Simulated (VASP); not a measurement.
The system is SiC (Moissanite 3C).

```
Si C
1.0
     0.00000    2.17900    2.17900
     2.17900    0.00000    2.17900
     2.17900    2.17900    0.00000
Si C
1 1
Direct
  0.00000 0.00000 0.00000
  0.75000 0.75000 0.75000
```

Base run:

| Property | Result |
| --- | --- |
| Program | VASP 6.6.1 |
| Functional | TPSS |
| Potentials or basis | VASP PAW PBE potentials, release 64 (Si, C) |
| Cutoff | 520 eV |
| k mesh | 10 × 10 × 10 |
| Occupations | fermi-dirac, width 0.05 eV |
| Spin | no spin polarisation |

Its results: band gap on the k mesh 1.31 eV, indirect (least direct gap 4.50 eV); pressure 1.0 GPa.

Problem. After a change of settings the same cell gave: band gap on the k mesh 1.19 eV, indirect (least direct gap 4.39 eV); pressure -0.2 GPa. Which change was it?
A. functional from TPSS to revTPSS
B. functional from TPSS to r2SCAN; further incar settings from ALGO = Normal; EDIFF = 1e-06 to ALGO = Normal; EDIFF = 1e-07; NBANDS = 11
C. functional from TPSS to PBE; occupations from fermi-dirac, width 0.05 eV to gaussian, width 0.012 eV
D. functional from TPSS to SCAN; further incar settings from ALGO = Normal; EDIFF = 1e-06 to ALGO = Normal; EDIFF = 1e-07; NBANDS = 11

Solution. A.

Caveats: the PAW data sets were made with another functional, which shifts forces and pressure a little.

Timing: 11 timed runs behind this (inputs of 2 atoms) took 5.6 s to 2.9 min of wall time each (median 57 s), on one MPI rank of various Intel Xeon processors. Of these: PBE single point, 5.6 s; revTPSS band structure, 23 s; TPSS band structure, 57 s; r2SCAN band structure, 62 s; SCAN band structure, 65 s. Each time covers all that its run computed. The hosts were shared, so the times are rough.
